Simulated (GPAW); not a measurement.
A calculation with GPAW 26.7.0 of RbCl (native input, structure from a POSCAR):

run.py

```python
from ase.io import read
from gpaw import PW
from gpaw.dft import DFT

atoms = read('POSCAR')

dft = DFT(atoms,
          mode=PW(600),
          xc='PBE',
          kpts={'size': (7, 7, 7), 'gamma': True},
          occupations={'name': 'fermi-dirac', 'width': 0.05},
          nbands=16,
          convergence={'density': 1e-05, 'energy': 1e-05},
          maxiter=150,
          txt='gpaw.txt')
print(f'Energy: {dft.calculate_energy():.6f} eV')
print('Forces (eV/A):')
print(dft.calculate_forces().round(4))
print('Stress (eV/A^3):', dft.calculate_stress().round(6))
dft.write_gpw_file('gs.gpw')
```

POSCAR

```
RbCl
1.0
    3.9359705100      0.0000000000      0.0000000000
    0.0000000000      3.9359705100      0.0000000000
    0.0000000000      0.0000000000      3.9359705100
Rb Cl
1 1
Direct
    0.0000000000      0.0000000000      0.0000000000
    0.5000000000      0.5000000000      0.5000000000
```

Potentials or basis: GPAW PAW data sets (gpaw-data 1.2.1), pw.

Command:

```sh
$ OMP_NUM_THREADS=1 python run.py
```

Measurements of this composition are mostly on another form, of space group No. 225.

Problem. Write the same calculation in another form: ASE script, structure typed inline.

Solution. As run:

File run.py:

```python
from ase import Atoms
from ase.dft.bandgap import bandgap
from ase.io import write
from ase.units import GPa
from gpaw import GPAW, PW

atoms = Atoms(['Rb', 'Cl'],
              cell=[[3.93597051, 0.0, 0.0],
                    [0.0, 3.93597051, 0.0],
                    [0.0, 0.0, 3.93597051]],
              scaled_positions=[[0.0, 0.0, 0.0],
                                [0.5, 0.5, 0.5]],
              pbc=True)

calc = GPAW(mode=PW(600),
            xc='PBE',
            kpts={'size': (7, 7, 7), 'gamma': True},
            occupations={'name': 'fermi-dirac', 'width': 0.05},
            nbands=16,
            convergence={'density': 1e-05, 'energy': 1e-05},
            maxiter=150,
            txt='gpaw.txt')
atoms.calc = calc
energy = atoms.get_potential_energy()
forces = atoms.get_forces()
stress = atoms.get_stress()
calc.write('gs.gpw')
write('result.traj', atoms)
print(f'Energy: {energy:.6f} eV')
print('Forces (eV/A):')
print(forces.round(4))
print('Stress (GPa):', (stress / GPa).round(3))
print('Fermi level:', round(calc.get_fermi_level(), 4), 'eV')
print(f'Gap: {bandgap(calc)[0]:.4f} eV, direct: {bandgap(calc, direct=True)[0]:.4f} eV')
```

Potentials or basis: GPAW PAW data sets (gpaw-data 1.2.1), pw.

Run with:

```sh
$ OMP_NUM_THREADS=1 python run.py
```

Both were run:

|  | native input, structure from a POSCAR | ASE script, structure typed inline |
| --- | --- | --- |
| Pressure | 0.9 GPa | 0.9 GPa |
| Band gap on the k mesh | 4.99 eV, indirect (least direct gap 5.06 eV) | 4.99 eV, indirect (least direct gap 5.06 eV) |

Keys that steer only the numerical path or the files written may differ.

Caveat: an odd mesh through Γ misses points on the zone boundary, where band edges often lie.

Of two timed runs behind this (PBE single point; inputs of 2 atoms), the shorter needed 10 s of wall time and the longer 18 s, on one thread of Arm Neoverse V2 or Intel Xeon Platinum 8375C (Ice Lake). The hosts were shared, so the times are rough.
